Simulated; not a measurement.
SiO₂: energy along a strain

SiO₂, I-42d, a = 4.925 Å, c = 7.287 Å. This isn't the usual stable structure of the compound. The program: LDA, PAW, 420 eV, Γ-centred 8×8×8 mesh on 6 atoms, Gaussian smearing 0.05 eV; no spin polarisation. Cell vectors (Å): -2.462 2.462 3.644; 2.462 -2.462 3.644; 2.462 2.462 -3.644. The cell is strained by x per cent times the pattern (0 0 0 0 0 1) in the order xx yy zz yz xz xy (engineering shears), with fractional coordinates held. y is the free energy over the start, V0 = 14.730 Å³/atom. Symmetry makes y even in x.

```
x (%) y (meV/atom)
-6.00             ?
-3.00          3.72
 0.00          0.00
 0.75          0.23
 1.50          0.92
 2.25          2.10
 3.75          5.81
 4.50          8.34
 5.25         11.35
```

Fit y = c2 x² + c4 x⁴ to the other rows, get the stiffness along the pattern, and predict the missing energy.

Least squares on the rows shown. y = 0.4139 x² − 8.164×10⁻⁵ x⁴. The clamped-ion stiffness p·C·p = 2 × 4.139 eV × 160.2 / 14.730 Å³ = 90 GPa, which is C66 in these axes. At x = -6.00 the fit asked for gives 14.79 meV/atom. The run gave 14.83 meV/atom, so the fit is 0.04 meV/atom too low, a small miss on the scale of the series.

Time and hardware: 9 of the runs behind this (LDA single point; inputs of 6 atoms) needed 7.4 to 11 s of wall time each (median 7.6 s), on 1 to 2 threads of Intel Xeon 6975P-C (Granite Rapids) or Intel Xeon at 2.5 GHz (Skylake/Cascade Lake). The hosts were shared, so the times are rough. The program was a development build.
